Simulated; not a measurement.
TiRh:

```
Rh Ti
1.0
     2.98800    0.00000    0.00000
     0.00000    2.98800    0.00000
     0.00000    0.00000    3.35000
Rh Ti
1 1
Cartesian
  0.0000 0.0000 0.0000
  1.4940 1.4940 1.6750
```

```yaml
Program: an electronic-structure code
Task: relaxation of cell and atoms
Functional: revPBE
Potentials_or_basis: built-in PAW
Cutoff: "420 eV (not typed: the program's choice for these potentials)"
k_mesh: 9 × 9 × 8
Occupations: fermi-dirac, width 0.05 eV
Spin: no spin polarisation
```

At the start: volume 14.95 Å³/atom.

Task: Where does the relaxation end?

Result: It ends after 5 steps and the volume is 15.23 Å³/atom (+1.8 %); space group P4/mmm (No. 123, to 0.05 Å).

Step by step:
```csv
step,energy change (eV),largest force (eV/Å),volume (Å³)
1,0.0000,0.0000,29.91
2,-0.0072,0.0000,30.88
3,-0.0106,0.0000,30.44
4,-0.0107,0.0000,30.45
5,-0.0109,0.0000,30.45
```

Final structure:
```xyz
2
Lattice="2.9784 0.0000 0.0000 0.0000 2.9784 0.0000 0.0000 0.0000 3.4330" Properties=species:S:1:pos:R:3 pbc="T T T"
Rh    0.0000    0.0000    0.0000
Ti    1.4892    1.4892    1.7165
```

Caveat: the plane-wave basis is chosen anew once the cell has moved, so the energies of steps on either side of that aren't comparable; the PAW data sets come from PBE, with cores solved anew for the run's functional, which leaves a small shift of forces and pressure.

Time and hardware: the revPBE cell relaxation behind this (2 atoms in its input) took 14 s of wall time on 2 threads of AMD EPYC (Zen 3), with a peak memory of 0.39 GiB. Command: `dft run input.yaml --threads 2 --pin off --max-ram 5632MiB --backend cpu --events-out ev --progress --plain --runs-dir out`. The host was shared, and the program was a development build.
